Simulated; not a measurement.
**Ga2Cu: properties at the relaxed cell**

The task here is to estimate one member of a computed series from the others.

Computed with an electronic-structure code (DFT PBEsol, scalar-relativistic, plane waves, PAW, unless a step's input says otherwise).

2 further runs of the same task are left out: 2 set aside as unsound or not needed.

### The structure to begin with

It takes space group P4/mmm (No. 123, tetragonal). The conventional cell has a = 2.804 Å, b = 2.804 Å, c = 5.743 Å, α = 90.00°, β = 90.00°, γ = 90.00°. Around Ga (site symmetry 4mm) lie 5 Ga at 2.49 to 2.80 Å and 4 Cu at 2.56 Å. Around Cu (site symmetry 4/mmm) lie 8 Ga at 2.56 Å and 4 Cu at 2.80 Å.

As a file:

```xyz
3
Lattice="2.8041 0.0000 0.0000 0.0000 2.8041 0.0000 0.0000 0.0000 5.7426" Properties=species:S:1:pos:R:3 pbc="T T T"
Ga    1.4020    1.4020    1.6267
Ga    1.4020    1.4020    4.1159
Cu    0.0000    0.0000    0.0000
```

It is the result of an earlier relaxation at this level (volume 15.05 Å³/atom; gap on the mesh: none (metal)).

The first run:

input.yaml reads:

```yaml
crystal:
  lattice:
    - [2.8040580203, 0.0, 0.0]
    - [0.0, 2.8040580203, 0.0]
    - [0.0, 0.0, 5.7425655577]
  atoms:
    - { symbol: Ga, position: [0.5, 0.5, 0.2832685592] }
    - { symbol: Ga, position: [0.5, 0.5, 0.7167314408] }
    - { symbol: Cu, position: [0.0, 0.0, 0.0] }
basis:
  ecutwfc: 420
kpoints:
  mp_grid: { grid: [16, 16, 8] }
  band_path:
    path:
      - [[0.0, 0.0, 0.0], [0.0, 0.5, 0.0], [0.5, 0.5, 0.0], [0.0, 0.0, 0.0], [0.0, 0.0, 0.5], [0.0, 0.5, 0.5], [0.5, 0.5, 0.5], [0.0, 0.0, 0.5]]
      - [[0.0, 0.5, 0.0], [0.0, 0.5, 0.5]]
      - [[0.5, 0.5, 0.0], [0.5, 0.5, 0.5]]
    npoints: 14
hamiltonian:
  xc: pbesol
scf:
  occupations: { method: gaussian, width: 0.1 }
  n_extra_bands: 7
output:
  forces: true
  stress: true
  eigenvalues: true
  populations: true
  dos: { projected: true, de: 0.02, nscf_kmesh: { grid: [24, 24, 12] } }
  bader: true
```

On the command line:

```
$ dft run input.yaml --threads 1 --pin off --max-ram 2560MiB --backend cpu --events-out ev --progress --plain --runs-dir out
```

Among the steps run: Electronic structure at the relaxed geometry; Volume × 0.97; Point at V/V0 = 1.03; Point at V/V0 = 0.94; Point at V/V0 = 1.06.

One table of the session follows, with a row left open; its other results are not shown here.

It belongs to the step «Fit of the equation of state». 

```
volume (Å³/atom)  energy above the lowest point (meV/atom)  pressure (GPa)
          14.148                                      17.6            6.63
          14.599                                         ?               ?
          15.051                                       0.0           -0.01
          15.502                                       3.6           -2.53
          15.954                                      13.7           -4.61
```

**Question.** Estimate the row for volume (Å³/atom) = 14.599.

Worked estimate for «energy above the lowest point (meV/atom)». A straight line through the neighbours (14.148, 17.6) and (15.051, 0.0) gives 17.6 + (0.0 − 17.6) × (14.599 − 14.148) / (15.051 − 14.148) = 8.8; a parabola fitted to 3 rows on both sides gives 4.7.

The run gave: energy above the lowest point (meV/atom): 4.1; pressure (GPa): 3.02. In «energy above the lowest point (meV/atom)» the line misses by +4.7 and the parabola by +0.6.

Wall times with 3 atoms in the input, where recorded: PBEsol fixed-volume relaxation (4 runs), 51 to 58 s each; PBEsol cell relaxation, 59 s; PBEsol single point, 60 s. They ran on one thread of Arm Neoverse V2. Each time covers all that its run computed. The hosts were shared, and the program was a development build.
